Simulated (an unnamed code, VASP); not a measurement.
# MgSi: VASP beside the unnamed code

```
CELL_PARAMETERS angstrom
2.90839 0.00000 0.00000
0.00000 2.90839 0.00000
0.00000 0.00000 4.10343
ATOMIC_POSITIONS crystal
Si 0.50000 0.50000 0.50000
Mg 0.00000 0.00000 0.00000
```

The cell comes from a database or a generator and needn't be the stable form of this composition.

Alike in both runs: task single point; functional PBE; k mesh 9 × 9 × 7; occupations fermi-dirac, width 0.05 eV; no spin polarisation.

|  | VASP | unnamed code |
| --- | --- | --- |
| version | VASP 6.6.1 | unnamed code |
| potentials or method | VASP PAW PBE potentials, release 64 (Si, Mg) | unnamed-code PAW |
| plane-wave cutoff (eV) | 520 | 420 |
| valence electrons in the cell | 6 | 14 |

```tsv
	VASP	unnamed code	unnamed code less VASP
gap on the k mesh at the Fermi level (eV)	none	none	-
pressure (GPa)	-0.1	0.1	+0.16
largest component of the traceless stress (GPa)	4.35	4.31	-0.038
```

A gap of «none» marks a metal or a gap that the smearing closes. The two sets of potentials don't hold the same shells in valence.

How long it took:

- unnamed code: 0.55 s of wall time on 2 threads of an Intel Xeon 6975P-C (Granite Rapids), started by `dft run input.yaml --threads 2 --pin off --max-ram 5120MiB --backend cpu --events-out ev --progress --plain --runs-dir out`.

Each time is that of a single run on a shared host, so it is rough. A run may also have computed things that aren't shown. The unnamed code was a development build. These times show the scale of the cost.
